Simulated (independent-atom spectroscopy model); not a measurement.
Calculated core-loss signals from Born partial cross sections, each subshell integrated from its own tabulated edge; fine structure, white lines and giant resonances are missing. Listed are K, p, d and f edges from 35 to 3200 eV; where a pair is split by more than 0.35 of the window only the lower edge is given, and overlap of windows is ignored. Conditions: 100 keV beam, collection semi-angle 50 mrad, window 50 eV.

**Question.** Every element of the compound shows at least one peak. Which elements are present, and in what ratio?

```tsv
edge (eV)	relative intensity
99	100.0
156	58.2
299	8.6
1839	0.095
2080	0.25
```

In this model the signal per atom, relative to the largest, is 1.00 for the peak at 99, 0.349 for the peak at 156.

**Answer.** Y₅Si₃. Assignments: 99 Si L2,3, 156 Y M4,5, 299 Y M2,3, 1839 Si K, 2080 Y L3. Intensity over signal per atom gives Si 100.0/1.00 ≈ 100, Y 58.2/0.349 ≈ 170, in the ratio 3 : 5.
